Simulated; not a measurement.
## Point defect: S interstitial in GeS2

The calculation used DFT PBE+D3(BJ), scalar-relativistic, plane waves, PAW. Settings: 420 eV cutoff, 2×2×2 k-mesh, shifted by half a step, Gaussian smearing of 0.01 eV, collinear spin in charge -1 alone.

Host crystal, relaxed:

```
Ge S
1.0
     3.48580    0.00000    0.00000
     0.00000    3.48580    0.00000
     0.00000    0.00000   10.84329
Ge S
2 4
Direct
  0.00000 0.00000 0.50000
  0.50000 0.50000 0.00000
  0.00000 0.50000 0.86866
  0.00000 0.50000 0.36866
  0.50000 0.00000 0.63134
  0.50000 0.00000 0.13134
```

Supercell of 48 atoms, rows in host cell vectors: 2 -2 0; 2 2 0; 0 0 1. Atoms relax at the host's cell, keeping the symmetry that the supercell leaves at the site. The cell is small, so energies carry finite-size errors of tenths of an eV. The host's Kohn–Sham gap is 1.05 eV. Atoms are taken from and returned to the elements' standard states. Charged cells are corrected for image charges with the computed static dielectric tensor (mean 9.5) and aligned with the host's potential at far atoms (alignment terms reach 0.47 eV; the program doubts the alignment in some charges, where it is up to 0.47 eV). No band-filling term is added, and the Fermi level counts from the host's valence band top.

Defect: S interstitial set at (0.000, 0.000, 0.000) of the host cell. In charges 0, -1, -2 some atom moved by up to 0.7 Å, so the relaxed defect can differ in kind from the start. Before relaxation its nearest neighbours are 4 S at 2.25 Å, 4 Ge at 2.46 Å.

```json
{"charge": "0", "E_f at the valence band top (eV)": "5.17", "over the neutral state (eV)": "0.00", "moment (μB)": "0.00", "largest move (Å)": "0.52", "atoms near the site": "4 Ge at 2.46 Å, 4 S at 2.74 Å"}
{"charge": "-1", "E_f at the valence band top (eV)": "6.10", "over the neutral state (eV)": "0.94", "moment (μB)": "1.00", "largest move (Å)": "0.60", "atoms near the site": "4 Ge at 2.42 Å, 4 S at 2.82 Å"}
{"charge": "-2", "E_f at the valence band top (eV)": "7.54", "over the neutral state (eV)": "2.38", "moment (μB)": "0.00", "largest move (Å)": "0.68", "atoms near the site": "4 Ge at 2.39 Å, 4 S at 2.90 Å"}
```

Among the charges computed the stable one is 0 at the valence band top, changing to -1 at 0.94 eV. In charge -2 the extra carrier would gain by moving to a band edge of the host, so it isn't bound in the gap. Without the alignment that the program doubts, the level (0/-1) would lie at 1.15 eV, outside the gap, so these runs don't decide whether the defect changes charge there. Other sites of the defect weren't tried.

Wall time of the runs, where recorded: PBE+D3(BJ) single point (48 atoms), 16 s on 4 threads of Arm Neoverse N1; PBE+D3(BJ) relaxation (3 runs, 49 atoms), 52 to 89 s each on 4 threads (processor not recorded). Launch command: `dft run input.yaml --threads 4 --pin off --max-ram 6144MiB --backend cpu --events-out ev --progress --plain --runs-dir out`. The times give a sense of scale, and aren't a controlled comparison. Some machines were shared with other jobs. The program was a development build.
